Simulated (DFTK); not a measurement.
# ZrS in DFTK: convergence with k mesh

Crystal: ZrS.

```
Zr S
1.0
     0.00000    2.62500    2.62500
     2.62500    0.00000    2.62500
     2.62500    2.62500    0.00000
Zr S
1 1
Direct
  0.00000 0.00000 0.00000
  0.50000 0.50000 0.50000
```

```yaml
Program: DFTK 0.8.2
Task: convergence study
Functional: PBE
Potentials_or_basis: dojo.nc.sr.pbe.v0_4_1.standard.upf (PBE)
Cutoff: 898 eV
k_mesh: 1 × 1 × 1
Occupations: gaussian, width 0.05 eV
Spin: no spin polarisation
```

These are the settings of the first run; the series varies k mesh, with any setting tied to it.

Hardware: 1 thread of Intel(R) Xeon(R) 6975P-C (Granite Rapids), on a shared host.

| k mesh | energy less the tightest run, at zero smearing (meV/atom) | pressure (GPa) | SCF cycles |
| --- | --- | --- | --- |
| 1 × 1 × 1 | 6823.06 | 61.20 | 27 |
| 3 × 3 × 3 | 99.15 | 0.34 | 10 |
| 4 × 4 × 4 | -11.63 | -2.00 | 10 |
| 5 × 5 × 5 | -26.83 | -2.07 | 10 |
| 7 × 7 × 7 | -5.56 | -1.50 | 10 |
| 8 × 8 × 8 | -0.03 | -1.69 | 10 |
| 10 × 10 × 10 | -5.47 | -1.52 | 10 |
| 12 × 12 × 12 | 0.00 | -1.63 | 10 |

Not settled before the last step: the energy (to 1 meV/atom), the pressure (to 0.1 GPa). Meshes of other sizes hit other points, so gaps and Fermi surfaces needn't settle smoothly. The tightest run that finished is the yardstick and may itself not be fully converged.

Timing: 8 timed runs behind this needed 5.4 to 59 s of wall time each (median 20 s), on one thread of Intel Xeon 6975P-C (Granite Rapids). Launch command: `julia --threads=1 run.jl`. The machines were shared with other jobs, which can slow a run.
